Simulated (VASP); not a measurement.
Crystal: SnSe.

```xyz
2
Lattice="0.0000 3.0100 3.0100 3.0100 0.0000 3.0100 3.0100 3.0100 0.0000" Properties=species:S:1:pos:R:3 pbc="T T T"
Sn    0.0000    0.0000    0.0000
Se    3.0100    3.0100    3.0100
```

Measurements of this composition are mostly on another form, of space group No. 62.

- Program: VASP 6.6.1
- Task: single point
- Functional: PBE
- Potentials or basis: VASP PAW PBE potentials, release 64 (Sn_d, Se)
- Cutoff: 520 eV
- k mesh: 8 × 8 × 8
- Occupations: fermi-dirac, width 0.05 eV
- Spin: no spin polarisation

On this cell: pressure 0.9 GPa; largest force zero by symmetry; band gap on the k mesh 0.58 eV, direct.

The same run follows on a disturbed copy (atoms moved at random, drawn with an rms of 0.05 Å):

```
CELL_PARAMETERS angstrom
0.00000 3.01000 3.01000
3.01000 0.00000 3.01000
3.01000 3.01000 0.00000
ATOMIC_POSITIONS crystal
Sn 0.98160 0.00231 0.00640
Se 0.49638 0.50511 0.50362
```

Q: What changes?

A: The energy moves by +0.1 meV/atom; pressure 1.0 GPa; largest force 0.010 eV/Å; band gap on the k mesh 0.57 eV, direct.

Forces in eV/Å, atoms in the order of the input:
```
Sn   0.000  0.006  0.009
Se   0.000 -0.006 -0.009
```

Caveats: spin-orbit coupling is left out, which moves the levels of the heavy elements.

A k mesh can miss the band edges.

Timing: of two timed runs behind this (PBE single point; inputs of 2 atoms), the shorter took 39 s of wall time and the longer 4.9 min, on one MPI rank of Intel Xeon Platinum 8488C (Sapphire Rapids). Launch command: `mpirun -np 1 vasp_std > vasp.out`. The hosts were shared, so the times are rough.
